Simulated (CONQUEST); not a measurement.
BeS under changes of volume

One of the cells (14.546 Å³/atom); the others are scaled copies at fixed shape and fractional positions:

```
CELL_PARAMETERS angstrom
3.45218 0.00000 0.00000
0.00000 3.45218 0.00000
0.00000 0.00000 4.88212
ATOMIC_POSITIONS crystal
S 0.00000 0.50000 0.25000
S 0.50000 0.00000 0.75000
Be 0.00000 0.00000 0.00000
Be 0.50000 0.50000 0.50000
```

```yaml
Program: CONQUEST 1.3
Functional: PBEsol
Potentials_or_basis: PseudoDojo NC PBEsol, DZP, grid of 32 × 32 × 48 points
k_mesh: 8 × 8 × 6
Occupations: fermi-dirac, width 0.05 eV
Spin: no spin polarisation
```

| volume (Å³/atom) | energy over the lowest point (meV/atom) | pressure (GPa) | gap on the mesh (eV) |
| --- | --- | --- | --- |
| 13.405 | 22.81 | 7.8 | 2.83 |
| 13.975 | ? | ? | ? |
| 14.261 | 0.00 | 0.9 | 3.00 |
| 14.546 | 0.07 | -0.8 | 3.05 |
| 14.831 | 2.64 | -2.1 | 3.09 |
| 15.116 | 7.79 | -3.7 | 3.14 |

Problem. What does the run at 13.975 Å³/atom give?

Solution. Energy over the lowest point 3.57 meV/atom; pressure 3.2 GPa; gap on the mesh 2.95 eV.

Worked out: A Birch-Murnaghan fit of order 3 (a polynomial in V^(-2/3)) to the other rows has its minimum at 14.41 Å³/atom with B0 = V·E''(V) = 86 GPa (rough, since the energies scatter). It gives 3.44 meV/atom at 13.975 Å³/atom, against the run's 3.57, and -dE/dV = 3.0 GPa, against 3.2. A straight line through the other rows of the gap, of slope 2.57 eV per unit of ln V, gives 2.94 eV, against the run's 2.95.

Energies are extrapolated to zero smearing.

Caveats: the basis of atomic orbitals isn't converged, which shifts pressures, moduli and gaps; the run breaks the cell's symmetry a little.

A mesh can miss the band edges.

Timing: 6 timed runs behind this (PBEsol equation of state) took 25 to 27 s of wall time each (median 26 s), on one thread of Intel Xeon 6975P-C (Granite Rapids). Launch command: `OMP_NUM_THREADS=1 Conquest`. The hosts were shared with other jobs.
